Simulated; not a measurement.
Write the native input for the program that does the following.

| Item | Value |
| --- | --- |
| Task | band structure |
| Functional | PBEsol |
| Potentials or basis | all-electron LAPW, scalar-relativistic |
| Cutoff | 281 eV (chosen from the basis error) |
| Basis error allowed | 0.002 eV/atom |
| k mesh | 10 × 10 × 10 |
| Occupations | fermi-dirac, width 0.05 eV |
| Spin | no spin polarisation |

TiNbC2:

```
CELL_PARAMETERS angstrom
1.56522 0.90368 5.09669
-1.56522 0.90368 5.09669
0.00000 -1.80736 5.09669
ATOMIC_POSITIONS crystal
Nb 0.00000 0.00000 0.00000
Ti 0.50000 0.50000 0.50000
C 0.24757 0.24757 0.24757
C 0.75243 0.75243 0.75243
```

The cell comes from a database or a generator and needn't be the stable form of this composition.

These files were run (other wordings do the same):

input.yaml

```yaml
crystal:
  lattice:
    - [1.5652178648, 0.9036789556, 5.0966946444]
    - [-1.5652178648, 0.9036789556, 5.0966946444]
    - [0.0, -1.8073579112, 5.0966946444]
  atoms:
    - { symbol: Nb, position: [0.0, 0.0, 0.0] }
    - { symbol: Ti, position: [0.5, 0.5, 0.5] }
    - { symbol: C, position: [0.2475688, 0.2475688, 0.2475688] }
    - { symbol: C, position: [0.7524312, 0.7524312, 0.7524312] }
kpoints:
  mp_grid: { grid: [10, 10, 10] }
  band_path:
    path:
      - [0.0, 0.0, 0.0]
      - [0.5, 0.0, 0.0]
      - [0.5, 0.1876251499, -0.1876251499]
    npoints: 6
scf:
  occupations: { method: fermi_dirac, width: 0.05 }
hamiltonian:
  xc: pbesol
  pseudopotentials: { kind: all_electron, lapw: { basis_error: 0.002 } }
output:
  forces: true
  stress: true
  eigenvalues: true
```

Potentials or basis: all-electron LAPW, scalar-relativistic.

Command:

```sh
$ dft run input.yaml --threads 2 --pin off --max-ram 8192MiB --backend cpu --events-out ev --progress --plain --runs-dir out
```

Results of the run:

```
Pressure                : -9.1 GPa
Largest force           : 0.208 eV/Å
Band gap along the path : none (metal or under the smearing width)
```

Run time: 27 s on 2 threads of Arm Neoverse V2, on a shared host, peak memory 0.68 GiB.
